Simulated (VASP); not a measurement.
# Response to an epitaxial strain: which cutoff ENCUT (eV) is enough?

VASP 6.6.1, response to an epitaxial strain. Wanted: D ln c / d ln a, c relaxed at each in-plane lattice within 0.03 d ln c / d ln a; biaxial modulus within 3 %.

For each material the setting was tightened step by step while the others stayed fixed. A value counts as enough if it and every tighter one keep the quantity within half of the tolerance of the tightest run.

| Material | Functional | D ln c / d ln a, c relaxed at each in-plane lattice: cutoff ENCUT (eV) | Biaxial modulus: cutoff ENCUT (eV) |
|---|---|---|---|
| HfS₂ (P-3m1) | PBE+D3(BJ) | 300 | 300 |
| ZnS (P6_3mc) | PBEsol | 300 | 300 |
| InAs (F-43m) | r2SCAN | 350 | 250 |
| InAs (F-43m) | PBE | 350 | 300 |
| MgO (P-6m2) | PBE | 450 | 450 |
| BaTiO₃ (Pm-3m) | PBE | 450 | 500 |
| KMgF₃ (Pm-3m) | RPBE | 600 | 550 |
| BaTiO₃ (P4mm) | PBE+D3(BJ) | 600 | 500 |

Timing: 8 timed runs behind this (inputs of 2 to 8 atoms) took 13 min to 4.2 h of wall time each (median 75 min), on 4 MPI ranks of various AMD EPYC and Intel Xeon processors. The hosts were shared, so the times are rough.
